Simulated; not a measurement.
Structure: LiBeSb (started from an entry of an open crystallographic database), at its r2SCAN minimum. The symmetry is P6_3mc (No. 186, hexagonal); a = 4.163 Å, c = 6.769 Å in the conventional setting, 16.93 Å³ an atom. Li has 3 Be at 2.60 Å and 6 Sb at 2.88–3.00 Å; Be has 4 Sb at 2.53–2.60 Å and 3 Li at 2.60 Å; Sb has 4 Be at 2.53–2.60 Å and 6 Li at 2.88–3.00 Å.

```cif
data_structure
_symmetry_space_group_name_H-M 'P 1'
_symmetry_Int_Tables_number 1
_cell_length_a 4.1627
_cell_length_b 4.1627
_cell_length_c 6.7690
_cell_angle_alpha 90.000
_cell_angle_beta 90.000
_cell_angle_gamma 120.000
_cell_volume 101.58
loop_
_atom_site_label
_atom_site_type_symbol
_atom_site_fract_x
_atom_site_fract_y
_atom_site_fract_z
_atom_site_occupancy
Li1 Li 0.00000 0.00000 0.15447 1
Li2 Li 0.00000 0.00000 0.65447 1
Be1 Be 0.33333 0.66667 0.00603 1
Be2 Be 0.66667 0.33333 0.50603 1
Sb1 Sb 0.33333 0.66667 0.38951 1
Sb2 Sb 0.66667 0.33333 0.88951 1
```

The questions ask for values computed with a plane-wave code on this geometry. No spin polarisation and no zero-point or thermal motion.

**Question.** What gap does PBE give, and where are the band edges?

**Answer.** The PBE gap is indirect, 0.87 eV (Γ to M), below the direct gap of 1.27 eV at Γ.

**Question.** How does the gap change from PBE to r2SCAN (12×12×4)?

**Answer.** With r2SCAN the valence top lies at Γ and the conduction bottom at M, 1.13 eV higher; the smallest vertical gap, at Γ, is 1.50 eV. The gap differs by +0.26 eV from PBE's.

**Question.** Estimate the gap with r2SCANh on 6×6×2.

**Answer.** The r2SCANh gap is indirect, 1.52 eV (Γ to M), below the direct gap of 1.89 eV at Γ. The gap differs by +0.65 eV from PBE's.

**Question.** What does HSE06 give for the gap (6×6×2 mesh)?

**Answer.** HSE06 gives an indirect gap of 1.33 eV, from Γ to M; the least direct gap is 1.77 eV at Γ. The gap differs by +0.46 eV from PBE's.

**Question.** What does PBE0 give for the gap (6×6×2 mesh)?

**Answer.** PBE0 gives an indirect gap of 1.96 eV, from Γ to M; the least direct gap is 2.37 eV at Γ. The gap differs by +1.09 eV from PBE's.

**Question.** Order these levels by the gap that they give, smallest first.
A. DDH-PBE0
B. r2SCANh
C. HSE06
D. r2SCAN
E. LDA
F. PBE
G. PBE0

**Answer.** F (0.87 eV), E (0.93 eV), D (1.13 eV), A (1.19 eV), C (1.33 eV), B (1.52 eV), G (1.96 eV).

**Question.** How strongly does the crystal screen a field with clamped ions (r2SCAN)?

**Answer.** The electronic dielectric tensor ε∞ is 11.42 along x and y, 12.30 along z. Born charges, averaged over directions: Li +1.37, Be +0.83, Sb -2.20 e.

No spin-orbit coupling is included; it can move band edges with weight on the heavy atoms by tenths of an eV.

The meshes of the hybrids are coarse, so their gaps aren't converged to the digits shown.

Time and hardware: 11 timed runs behind this (inputs of 6 atoms) took 7.6 s to 3.5 min of wall time each (median 41 s), on 2 threads of AMD EPYC 7R13 (Zen 3), plus one NVIDIA H100 GPU for 4 of the runs. Of these: LDA single point, 7.6 s on 2 threads; PBE band structure, 11 s on 2 threads; r2SCAN single point, 16 s on 2 threads; r2SCAN relaxation, 23 s on 2 threads; PBE0 single point, 47 s on one NVIDIA H100 GPU, with 2 threads; r2SCANh single point, 1.7 min on one NVIDIA H100 GPU, with 2 threads. Each time covers all that its run computed. The hosts were shared with other jobs. The program was a development build.
